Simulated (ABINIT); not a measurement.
The system is BaO.

```
Ba O
1.0
     0.00000    2.75000    2.75000
     2.75000    0.00000    2.75000
     2.75000    2.75000    0.00000
Ba O
1 1
Direct
  0.00000 0.00000 0.00000
  0.50000 0.50000 0.50000
```

Base run:

| Property | Result |
| --- | --- |
| Program | ABINIT 10.8.3 (patched build) |
| Functional | PBE |
| Potentials or basis | JTH PAW PBE v2.0 |
| Cutoff | 626 eV |
| k mesh | 8 × 8 × 8 |
| Occupations | fermi-dirac, width 0.05 eV |
| Spin | no spin polarisation |

Its results: band gap on the k mesh 1.92 eV, direct; pressure 4.4 GPa.

Task: The run is repeated on the same cell with these changes: functional from PBE to r2SCAN; cutoff from 626 eV to 762 eV; fine-grid cutoff from 1224.51 eV to 1360.57 eV. What comes out?

Result: Band gap on the k mesh 2.24 eV, direct; pressure 3.2 GPa.

Caveats: this set's barium file shifts pressures by 1.5 GPa and gaps by 0.1 eV against other sets; spin-orbit coupling is left out, which moves the levels of the heavy elements; the PAW data sets were made with another functional, which shifts forces and pressure a little (some runs).

Wall time of the runs with 2 atoms in the input: PBE single point, 20 s; r2SCAN band structure, 5 min. They ran on one thread of Arm Neoverse V1. Launch command: `abinit run.abi > log 2>&1`. Each time covers all that its run computed. The hosts were shared with other jobs, which can slow a run.
